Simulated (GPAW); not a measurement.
Input of a GPAW 26.7.0 run:

File run.py:

```python
from ase.dft.bandgap import bandgap
from ase.io import read, write
from ase.units import GPa
from gpaw import GPAW, PW

atoms = read('POSCAR')

calc = GPAW(mode=PW(600),
            xc='LDA',
            kpts={'size': (7, 7, 4), 'gamma': True},
            occupations={'name': 'fermi-dirac', 'width': 0.01},
            nbands=31,
            convergence={'density': 1e-05, 'energy': 1e-05},
            maxiter=150,
            txt='gpaw.txt')
atoms.calc = calc
energy = atoms.get_potential_energy()
forces = atoms.get_forces()
stress = atoms.get_stress()
calc.write('gs.gpw')
write('result.traj', atoms)
print(f'Energy: {energy:.6f} eV')
print('Forces (eV/A):')
print(forces.round(4))
print('Stress (GPa):', (stress / GPa).round(3))
print('Fermi level:', round(calc.get_fermi_level(), 4), 'eV')
print(f'Gap: {bandgap(calc)[0]:.4f} eV, direct: {bandgap(calc, direct=True)[0]:.4f} eV')
```

The input POSCAR:

```
ZnO
1.0
    3.3016130000      0.0036150000      0.0016490000
   -1.6476760000      2.7990000000     -0.0156190000
    0.0026420000     -0.0273680000      5.1474930000
Zn O
2 2
Direct
    0.6666666667      0.3333333333      0.0000000000
    0.3333333333      0.6666666667      0.5000000000
    0.3333333333      0.6666666667      0.8790100000
    0.6666666667      0.3333333333      0.3790100000
```

Potentials or basis: the program's PAW data sets (release 1.2.1) made for this functional, pw.

Launch:

```bash
$ OMP_NUM_THREADS=1 python run.py
```

Problem. Predict the band gap on the k mesh.

Solution. 0.71 eV, direct.

Problem. Predict the largest force.

Solution. 0.234 eV/Å.

Forces on the atoms (eV/Å):
```
Zn   0.007  0.138 -0.168
Zn  -0.013 -0.067 -0.173
O   -0.009 -0.162  0.168
O    0.015  0.090  0.173
```

Caveat: the cutoff is short for stress and forces, so pressures can be off by a GPa or more.

The LDA single point behind this (4 atoms in its input) took 44 s of wall time on one thread of Intel Xeon 6975P-C (Granite Rapids). The host was shared with other jobs, which can slow a run.
